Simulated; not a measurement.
Ge: the effect of functional

Crystal: Ge.

```xyz
4
Lattice="4.0241 0.0000 0.0000 -2.0120 3.4849 0.0000 0.0000 0.0000 6.6431" Properties=species:S:1:pos:R:3 pbc="T T T"
Ge    0.0000    2.3233    6.2252
Ge    2.0120    1.1616    2.9037
Ge    0.0000    2.3233    3.7394
Ge    2.0120    1.1616    0.4179
```

This isn't the form of Ge at room conditions, which is diamond.

The cell isn't the ideal one: volume scaled by 1.02.

Alike in all runs:

| Quantity | Value |
| --- | --- |
| Program | unnamed code |
| Task | single point |
| Potentials or basis | all-electron LAPW, scalar-relativistic |
| Cutoff | 286 eV (chosen from the basis error) |
| Basis error allowed | 0.002 eV/atom |
| k mesh | 8 × 8 × 4 |
| Occupations | fermi-dirac, width 0.05 eV |
| Spin | no spin polarisation |

```csv
functional,gap on the mesh (eV),pressure (GPa)
LDA,?,?
PBEsol,0.16,-1.3
r2SCAN,0.03,-1.3
```

What does the run with functional LDA give?

gap on the mesh 0.10 eV; pressure -3.1 GPa.

A k mesh can miss the band edges.

Wall time of the runs with 4 atoms in the input: LDA single point, 17 s on 2 threads of Arm Neoverse V2; PBEsol single point, 19 s on 2 threads of Arm Neoverse V1; r2SCAN single point, 21 s on 2 threads of Arm Neoverse V2. This isn't a like-for-like benchmark. The hosts were shared with other jobs. The program was a development build.
